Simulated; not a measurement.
³³S NMR of the central transition in CaH6S4O16

Cell: a Materials Project structure (computed, not necessarily an observed phase).

Space group P-1 (No. 2); a = 5.4932, b = 7.8829, c = 8.7621 Å, α = 88.35°, β = 76.63°, γ = 80.25°.

| site | Wyckoff | site symmetry | x | y | z |
| --- | --- | --- | --- | --- | --- |
| Ca | 1a | -1 | 0.0000 | 0.0000 | 0.0000 |
| H2 | 2i | 1 | 0.6859 | 0.4715 | 0.8002 |
| H4 | 2i | 1 | 0.2811 | 0.4747 | 0.6709 |
| H6 | 2i | 1 | 0.7211 | 0.9695 | 0.6087 |
| S8 | 2i | 1 | 0.5323 | 0.1783 | 0.7646 |
| S10 | 2i | 1 | 0.9350 | 0.6623 | 0.7395 |
| O12 | 2i | 1 | 0.4968 | 0.6336 | 0.2632 |
| O14 | 2i | 1 | 0.6850 | 0.0988 | 0.6006 |
| O16 | 2i | 1 | 0.7114 | 0.8823 | 0.1972 |
| O18 | 2i | 1 | 0.6852 | 0.1292 | 0.8800 |
| O20 | 2i | 1 | 0.0443 | 0.7574 | 0.8382 |
| O22 | 2i | 1 | 0.2296 | 0.2415 | 0.3510 |
| O24 | 2i | 1 | 0.8523 | 0.4517 | 0.3791 |
| O26 | 2i | 1 | 0.2086 | 0.4627 | 0.1477 |

One atom of each set is listed.

Method: Kohn–Sham DFT, r2SCAN, plane waves and PAW, scalar-relativistic, 500 eV cutoff, Γ-centred 4×3×3 k-points, Fermi–Dirac smearing 0.02 eV.

³³S has I = 3/2 and Q = -69.40 mb (Pyykkö 2018); at 21.1 T its Larmor frequency is ν₀ = 69.0 MHz. Only the quadrupole interaction is simulated: positions count from each site's isotropic chemical shift, and shift anisotropy, dipolar and J coupling are left out.

Q: What does the ³³S spectrum (static powder) show for each site?

A: 

```json
{"site": "S8", "first shell": "4 O at 1.46–1.57 Å", "C_Q (MHz)": "-5.94", "η": "0.34", "P_Q (MHz)": "6.06", "δ_QIS (ppm)": "-192", "breadth (kHz)": "86.8"}
{"site": "S10", "first shell": "4 O at 1.44–1.55 Å", "C_Q (MHz)": "-7.21", "η": "0.98", "P_Q (MHz)": "8.29", "δ_QIS (ppm)": "-360", "breadth (kHz)": "186"}
```

δ_QIS = −(ν_Q²/30ν₀²)[I(I+1) − 3/4](1 + η²/3) × 10⁶ ppm with ν_Q = 3|C_Q|/[2I(2I−1)]; it falls as 1/B₀² in ppm, and the breadth as 1/B₀ in kHz.

The largest force is 0.6 eV/Å, so the atoms aren't at the calculated equilibrium and relaxing them would move these values.

A run of the calculation behind this (27 atoms in its input) took 1.7 min of wall time on one thread of Intel Xeon Platinum 8375C (Ice Lake). Command: `dft run input.yaml --threads 1 --pin off --max-ram 2560MiB --backend cpu --events-out ev --progress --plain --runs-dir out`. The host was shared with other jobs. The program was a development build.
